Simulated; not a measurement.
LaAs:

```
La As
1.0
     3.90118    0.00000    0.00000
     0.00000    3.90118    0.00000
     0.00000    0.00000    3.38872
La As
1 1
Direct
  0.00000 0.00000 0.00000
  0.50000 0.50000 0.50000
```

The cell comes from a database or a generator and needn't be the stable form of this composition.

Base run:

- Program: an electronic-structure code
- Functional: RPBE
- Potentials or basis: all-electron LAPW, scalar-relativistic
- Cutoff: 153 eV (chosen from the basis error)
- Basis error allowed: 0.001 eV/atom
- k mesh: 7 × 7 × 8
- Occupations: gaussian, width 0.02 eV
- Spin: no spin polarisation

Its results: band gap on the k mesh none (metal or under the smearing width); pressure 1.8 GPa.

**Question.** The run is repeated on the same cell with these changes: functional from RPBE to LDA. What comes out?

**Answer.** Band gap on the k mesh none (metal or under the smearing width); pressure -5.0 GPa.

LDA binds more tightly than RPBE, so the same cell stands under less pressure.

Wall time of the runs with 2 atoms in the input: LDA single point, 3.3 s; RPBE single point, 3.4 s. They ran on 2 threads of Intel Xeon 6975P-C (Granite Rapids). The times give a sense of scale, and aren't a controlled comparison. The hosts were shared, so the times are rough. The program was a development build.
